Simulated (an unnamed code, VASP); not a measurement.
# Co3O4: VASP beside the unnamed code

Aim: how closely do two programs agree when they are given the same cell, functional and k mesh? The cell is taken from a series of runs on this material, whose earlier steps may have relaxed, scaled, displaced or heated it; both programs get it as it stands.

Main program and level: unnamed code; plane waves, with VASP 6.6.1 beside it; r2SCAN.

In doubt: warnings of the run leave room for a lower electronic state, so energies may not be the lowest and differences between runs may mislead.

### Step 1. Set-up

It takes space group Fd-3m (No. 227, cubic). The conventional cell has a = 8.065 Å, b = 8.065 Å, c = 8.065 Å, α = 90.00°, β = 90.00°, γ = 90.00°. Nearest to Co lie 6 O at 1.92 Å. Co has 4 O at 1.93 Å nearest. O has 4 Co at 1.92 to 1.93 Å nearest. Farther neighbours and most contacts between anions are not listed.

### Step 2. The unnamed code: relaxation of cell and atoms, r2SCAN

The unnamed code runs on its default PAW (the set named soft_2) files.

The relaxed volume is the usual yardstick between codes: in a stiff, nearly cubic crystal its relative difference is about their pressure difference at one cell divided by the bulk modulus.

input.yaml

```yaml
crystal:
  lattice:
    - [0.0, 4.0325, 4.0325]
    - [4.0325, 0.0, 4.0325]
    - [4.0325, 4.0325, 0.0]
  atoms:
    - { symbol: Co, position: [0.625, 0.625, 0.625], spin: 1.0 }
    - { symbol: Co, position: [0.125, 0.625, 0.625], spin: 1.0 }
    - { symbol: Co, position: [0.625, 0.625, 0.125], spin: 1.0 }
    - { symbol: Co, position: [0.625, 0.125, 0.625], spin: 1.0 }
    - { symbol: Co, position: [0.0, 0.0, 0.0], spin: 1.0 }
    - { symbol: Co, position: [0.25, 0.25, 0.25], spin: 1.0 }
    - { symbol: O, position: [0.388, 0.388, 0.388] }
    - { symbol: O, position: [0.414, 0.862, 0.862] }
    - { symbol: O, position: [0.388, 0.388, 0.836] }
    - { symbol: O, position: [0.862, 0.414, 0.862] }
    - { symbol: O, position: [0.836, 0.388, 0.388] }
    - { symbol: O, position: [0.862, 0.862, 0.862] }
    - { symbol: O, position: [0.388, 0.836, 0.388] }
    - { symbol: O, position: [0.862, 0.862, 0.414] }
magnetization:
  spin_polarized: true
kpoints:
  mp_grid: { grid: [7, 7, 7] }
scf:
  occupations: { method: fermi_dirac, width: 0.1 }
hamiltonian:
  xc: r2scan
  pseudopotentials: { kind: paw }
output:
  forces: true
  stress: true
relax:
  f_tol: 0.01
  max_steps: 60
  cell: {}
```

Run with:

```sh
> dft run input.yaml --threads 4 --pin off --max-ram 8192MiB --backend cpu --events-out ev --progress --plain --runs-dir out
```

Numbers of over 12 decimals in the logs are rounded to 6 here.

The program printed:

```text
Engine: dft, aarch64-unknown-linux-gnu
Pseudopotentials: kind: paw
Pseudopotential: Co, paw, valence charge 17, recommended cutoff 500 eV (meta_gga), Co.paw
Pseudopotential: O, paw, valence charge 6, recommended cutoff 500 eV (meta_gga), O.paw
Functional definition: r2SCAN
  parameter k0 = 0.174
  parameter k1 = 0.065
  parameter a1 = 4.9479
  exchange = r2scan_x(k0 = k0, k1 = k1, a1 = a1)
  correlation = r2scan_c
Crystal: 14 atoms, lattice volume = 131.145 Å³
Basis set: ecut = 500 eV, 3383 PW (Γ), exchange–correlation on 180×180×180 points (64 copies of the dense FFT grid, shifted against one another)
Bands: 94, of which v1, the nominal top of the filled ones, is band 75 counted from 1 (74 counted from 0)
Symmetry: 48 space group operations
Space group: Fd-3m (ITA 227), of the structure as read, at distance tolerance 5.1e-5 Å
Magnetic group: BNS 227.128 (UNI 1630), of the structure as read, at distance tolerance 5.1e-5 Å
k-points: 20 of 343
Non-local potential: Co, projectors of the file, l = 0: 3, l = 1: 2, l = 2: 3, l = 3: 1
Non-local potential: O, projectors of the file, l = 0: 2, l = 1: 2, l = 2: 1
PAW form: soft (Blöchl's): semilocal exchange-correlation on the pseudo side does not see the compensation charge
PAW frozen core: Co, regenerated for the run's functional (the file was generated under x = pbe(κ = 0.804, μ = 0.219515), c = pbe(β = 0.066725))
PAW frozen core: O, regenerated for the run's functional (the file was generated under x = pbe(κ = 0.804, μ = 0.219515), c = pbe(β = 0.066725))
PAW one-centre angular grid: Co, 590 points (default); XC on 160 Gauss nodes
PAW one-centre angular grid: O, 302 points (default); XC on 160 Gauss nodes
Initial density: superposition of atomic densities (chi_scale 0.1, normalization cell, long waves kept (reshape's long-wave potential 0.03 eV rms))
Starting moments: Σ|m| = 6 μB on 6 of 14 sites
Initial wavefunctions: pseudopotential atomic-orbital guess
Functional: x = r2scan, c = r2scan; τ floored in thin density (d = 2e-4 eV/Å³)
SCF iter   1: F=—  HF=-35320.953359 eV  |F-HF|=—  |Δ(HF+E_count)|=         —  Δρ=1.11e-1 (↑1.11e-1 ↓7.99e-2)  dr2=2.98e1  dr2_τ=9.15e-2  dr2_m=1.24e0  M=6.051 μB ∫|m|=6.213 μB  β_m=1.00  ethr=3.10e-3  ⟨swp⟩=6.0  Hψ=12490  notcnv=0  defer=40
Mixer restart at iter 1: flushing history
preconditioner: auto → Kerker (q_TF=auto, 2.790 Å⁻¹)  [metal: Δε(μ)=0.001 eV  Ē_g=10.769 eV  σ=0.100 eV  W_gap=0.00  n_scr=58 (ndim 8)  ℏωp=32.7 eV  f_vac=0.000  D(μ)=10.36/eV (n_scr^D=112)]
spin=Collinear: Kerker preconditioning applied to the charge; magnetization (m = ρ↑ − ρ↓) channel mixes plain (no charge-response kernel on spin).
SCF iter   2: F=—  HF=-35327.640760 eV  |F-HF|=—  |Δ(HF+E_count)|=    6.69e0  Δρ=5.40e-2 (↑4.81e-2 ↓5.40e-2)  dr2=6.70e0  dr2_τ=1.71e-1  dr2_m=6.11e-1  M=6.072 μB ∫|m|=6.384 μB  β_m=1.00  ethr=3.10e-3  ⟨swp⟩=3.0  Hψ=8165  notcnv=0  defer=149  κ⁻¹=1.0e0(r=1)
SCF iter   3: F=—  HF=-35331.942110 eV  |F-HF|=—  |Δ(HF+E_count)|=    4.30e0  Δρ=3.58e-2 (↑3.19e-2 ↓3.58e-2)  dr2=2.41e0  dr2_τ=4.11e-2  dr2_m=3.09e-1  M=6.047 μB ∫|m|=6.522 μB  β_m=1.00  ethr=3.10e-3  ⟨swp⟩=2.2  Hψ=5903  notcnv=0  defer=140  κ⁻¹=3.3e-2(r=2)
SCF iter   4: F=—  HF=-35334.626587 eV  |F-HF|=—  |Δ(HF+E_count)|=    2.68e0  Δρ=1.71e-2 (↑1.71e-2 ↓1.52e-2)  dr2=9.67e-1  dr2_τ=1.02e-2  dr2_m=1.10e-2  M=6.006 μB ∫|m|=6.490 μB  β_m=1.00  ethr=1.61e-3  ⟨swp⟩=2.4  Hψ=5302  notcnv=0  defer=141  κ⁻¹=1.3e-2(r=3)
SCF iter   5: F=—  HF=-35335.851036 eV  |F-HF|=—  |Δ(HF+E_count)|=    1.22e0  Δρ=8.88e-3 (↑8.88e-3 ↓7.54e-3)  dr2=4.70e-1  dr2_τ=3.43e-3  dr2_m=7.67e-3  M=6.002 μB ∫|m|=6.288 μB  β_m=1.00  ethr=6.44e-4  ⟨swp⟩=2.2  Hψ=7251  notcnv=0  defer=142  κ⁻¹=5.6e-3(r=4)
SCF iter   6: F=—  HF=-35336.166077 eV  |F-HF|=—  |Δ(HF+E_count)|=   3.15e-1  Δρ=7.02e-3 (↑7.02e-3 ↓6.07e-3)  dr2=2.57e-1  dr2_τ=2.74e-3  dr2_m=1.03e-2  M=6.001 μB ∫|m|=6.112 μB  β_m=1.00  ethr=3.13e-4  ⟨swp⟩=2.4  Hψ=7087  notcnv=0  defer=142  κ⁻¹=5.3e-4(r=5)
SCF iter   7: F=—  HF=-35336.180296 eV  |F-HF|=—  |Δ(HF+E_count)|=         —  Δρ=5.32e-3 (↑5.32e-3 ↓3.77e-3)  dr2=4.18e-2  dr2_τ=8.93e-4  dr2_m=6.63e-3  M=6.000 μB ∫|m|=6.074 μB  β_m=1.00  ethr=1.72e-4  ⟨swp⟩=2.0  Hψ=7469  notcnv=0  defer=142
Mixer restart at iter 7: flushing history
SCF iter   8: F=—  HF=-35336.215565 eV  |F-HF|=—  |Δ(HF+E_count)|=   3.53e-2  Δρ=3.73e-3 (↑3.26e-3 ↓3.73e-3)  dr2=3.33e-2  dr2_τ=9.11e-4  dr2_m=2.53e-4  M=6.000 μB ∫|m|=6.073 μB  β_m=1.00  ethr=2.79e-5  ⟨swp⟩=1.4  Hψ=4188  notcnv=0  defer=142  κ⁻¹=1.0e0(r=1)
SCF iter   9: F=—  HF=-35336.242008 eV  |F-HF|=—  |Δ(HF+E_count)|=   2.64e-2  Δρ=2.84e-3 (↑2.36e-3 ↓2.84e-3)  dr2=2.15e-2  dr2_τ=5.34e-4  dr2_m=1.43e-4  M=6.000 μB ∫|m|=6.074 μB  β_m=1.00  ethr=2.22e-5  ⟨swp⟩=1.6  Hψ=3983  notcnv=0  defer=142  κ⁻¹=1.8e-1(r=2)
[...]
SCF iter   4: F=—  HF=-35336.268158 eV  |F-HF|=—  |Δ(HF+E_count)|=   2.34e-7  Δρ=5.44e-6 (↑5.27e-6 ↓5.44e-6)  dr2=6.64e-8  dr2_τ=4.54e-9  dr2_m=7.55e-11  M=6.000 μB ∫|m|=6.078 μB  β_m=1.00  ethr=2.02e-10  ⟨swp⟩=2.0  Hψ=6760  notcnv=0  κ⁻¹=1.7e-4(r=3)
[...]
SCF iter  11: F=—  HF=-35336.268158 eV  |F-HF|=—  |Δ(HF+E_count)|=  8.00e-11  Δρ=9.33e-8 (↑9.33e-8 ↓7.67e-8)  dr2=1.02e-11  dr2_τ=7.04e-13  dr2_m=2.22e-13  M=6.000 μB ∫|m|=6.078 μB  β_m=1.00  ethr=1.00e-12  ⟨swp⟩=2.5  Hψ=5360  notcnv=0  κ⁻¹=2.8e-6(r=8)
SCF iter  12: F=-35336.268158 eV  HF=-35336.268158 eV  |F-HF|=7.28e-12  |Δ(HF+E_count)|=  2.91e-11  Δρ=1.04e-7 (↑9.78e-8 ↓1.04e-7)  dr2=3.05e-11  dr2_τ=3.86e-13  dr2_m=2.50e-14  M=6.000 μB ∫|m|=6.078 μB  ethr=1.00e-12  ⟨swp⟩=2.0  Hψ=10679  notcnv=0
SCF 4 converged in 12 iterations: F = -35336.268158 eV  dr2 = 3.05e-11
relax step   4: F+E_penalty+E_count = -35336.26815841 eV  Δ(F+E_penalty+E_count) = +1.106e-3 eV  max|allowed force component| = 3.678e-4 eV/Å  Δτ_max = 0.0000 Å  P = +0.025 GPa  Ω = 130.140 Å³  stress off target by 2.46e-2 GPa  SCF on the basis re-selected at this cell (its energy is not comparable with the rows above)  (12 SCF iters)
basis re-selected at this cell: Δ(F+E_penalty+E_count) = +1.106e-3 eV, ΔP = +0.000 GPa vs the last step (what re-selecting the basis moved, of the pressure what is left beyond the Pulay correction that the steps carried, after the strain that the cell walked since its last selection, with what the two solves' SCF thresholds leave and, on support functions, any second-order correction that the steps lacked; it is no m [...]
WARN: an SCF from ferrimagnetic starting moments (1.00, 1.00, 1.00, 1.00, -2.49, 2.49, 0.00, 0.00, 0.00, 0.00, 0.00, 0.00, 0.00, 0.00 Bohr magnetons, atom by atom) was not made, by what the run has read of turns of its moments that order reads lower: the deck asks for what bars it, or types moments that do (magnetization.spin_polarized, in the input reference, names some of the keys), or the run goes by scf.lower_state_search: light, the default, which as a rule tries one only behind a close that has lost an order of both signs, or on which an open d or half-filled 4f shell of a PAW file has lost a moment that was set nearer to Hund's than to what is left; [rest of the remark cut]
SCF converged after 12 iterations
Stability not checked: this state was not tested for a lower state beside it, because the mixer in use, unlike msr1, does not test its closes by its own steps (another_mixer; see scf.mixing.algorithm and scf.lower_state_search)
Magnetization: 5.9997 μB (77.9999 up, 72.0001 down)
Absolute magnetization: 6.0937 μB (∫|ρ↑−ρ↓|, with the PAW one-centre terms)
Spin contamination: 0.0520 ħ² per cell (⟨S²⟩ above its minimum at these occupations)
Per-site moments (μB) at R_I (Å): [(0.051466, 0.787864), (0.051466, 0.787864), (0.051466, 0.787864), (0.051466, 0.787864), (2.357495, 0.794971), (2.357495, 0.794971), (0.058221, 0.787864), (0.058221, 0.787864), (0.058221, 0.787864), (0.058221, 0.787864), (0.058221, 0.787864), (0.058221, 0.787864), (0.058221, 0.787864), (0.058221, 0.787864)]
Free energy (F): -35336.268158 eV
Harris-Foulkes:  -35336.268158 eV  (|F-HF|=7.28e-12)
Internal energy: -35336.265731 eV  (E = F + TS)
E sigma→0 (E₀):  -35336.266945 eV
Entropy (-TS):   -0.002427 eV (-0.173 meV/atom)
Fermi energy:    12.920879 eV
--- Per-component energies (eV) ---
  E_band       = -2137.024914
  E_kinetic    = 4102.424849
  E_local      = -23075.752233  (includes V_loc(G=0)·N_el)
  E_nonlocal   = 3140.720080
  E_hartree    = 9538.807082
  E_xc         = -1522.245080
  E_vxc        = -2203.765724  (∫ρ·V_xc dr)
  E_paw        = -10417.299130  (= ΣΔE_a)
  E_vpaw       = -3316.012965  (= ΣTr[D̂ρ^β])
  E_aug_tail   = 0.008876  (compensation charges beyond the density's cutoff)
  E_vtau       = 137.738776  (kinetic-family band-sum trace: ∫τ·v_τ [+ j·A + Jᵃ·Aᵃ] dr)
  E_ewald      = -17100.903411
  E_core_change = -2.026765  (= ΣΔE_core)
  E_smearing   = -0.002427  (= −TS)
  E_closure    = -0.000000  (closes the sum)
  Σ components = -35336.268158   (vs F -35336.268158, Δ=0.00e0)
--- Forces (eV/Å), atoms counted from 1 ---
  atom   1  Co    -0.00000000    -0.00000000     0.00000000
  atom   2  Co    -0.00000000     0.00000000     0.00000000
  atom   3  Co    -0.00000000     0.00000000    -0.00000000
  atom   4  Co    -0.00000000     0.00000000     0.00000000
  atom   5  Co    -0.00000000    -0.00000000     0.00000000
  atom   6  Co     0.00000000     0.00000000    -0.00000000
  atom   7  O     -0.00036785    -0.00036785    -0.00036785
  atom   8  O      0.00036785    -0.00036785    -0.00036785
  atom   9  O      0.00036785     0.00036785    -0.00036785
  atom  10  O     -0.00036785     0.00036785    -0.00036785
  atom  11  O     -0.00036785     0.00036785     0.00036785
  atom  12  O      0.00036785     0.00036785     0.00036785
  atom  13  O      0.00036785    -0.00036785     0.00036785
  atom  14  O     -0.00036785    -0.00036785     0.00036785
  max |Σ_I F_I| component: 2.82e-17 eV/Å
--- Stress (GPa, compression-positive) ---
        0.024645      -0.000000      -0.000000
       -0.000000       0.024645       0.000000
       -0.000000      -0.000000       0.024645
  P = ⅓ Tr σ = 0.0246 GPa (0.246 kbar)
--- Relaxed structure (3 steps of the walk, 3 accepted, 1 SCFs on fresh bases) ---
  F+E_penalty+E_count = -35336.26815841 eV   max|allowed force component| = 3.678e-4 eV/Å   (the final SCF, on the basis selected at the relaxed cell)
  cell:  # Å, volume = 130.1401 Å³
    - [0, 4.022169, 4.022169]
    - [4.022169, 0, 4.022169]
    - [4.022169, 4.022169, 0]
  atoms:
    - { symbol: Co, position: [0.625000, 0.625000, 0.625000] }
    - { symbol: Co, position: [0.125000, 0.625000, 0.625] }
    - { symbol: Co, position: [0.625000, 0.625000, 0.125000] }
    - { symbol: Co, position: [0.625000, 0.125000, 0.625] }
    - { symbol: Co, position: [0, 0, 0] }
    - { symbol: Co, position: [0.25, 0.25, 0.25] }
    - { symbol: O, position: [0.388317, 0.388317, 0.388317] }
    - { symbol: O, position: [0.414952, 0.861683, 0.861683] }
    - { symbol: O, position: [0.388317, 0.388317, 0.835048] }
    - { symbol: O, position: [0.861683, 0.414952, 0.861683] }
    - { symbol: O, position: [0.835048, 0.388317, 0.388317] }
    - { symbol: O, position: [0.861683, 0.861683, 0.861683] }
    - { symbol: O, position: [0.388317, 0.835048, 0.388317] }
    - { symbol: O, position: [0.861683, 0.861683, 0.414952] }
```

Wall time 95 s (4 threads of Arm Neoverse V2, shared host); peak memory 1.3 GiB.

(Continued in part 2 of 2.)

[Lines on the potential files, build, host, timing and source positions are cut from VASP's logs without a mark.]

[Logs are printed without paths, hosts, clocks, repeated set-up lines and the standing remarks that a program may print on its own settings, such as how far it seeks lower states.]

[Hosts, paths, dates, database ids (printed as entryN), source tags and the programs' standing remarks are cut or masked in the printed files.]

[VASP runs that did not converge can be left out without a line of their own.]
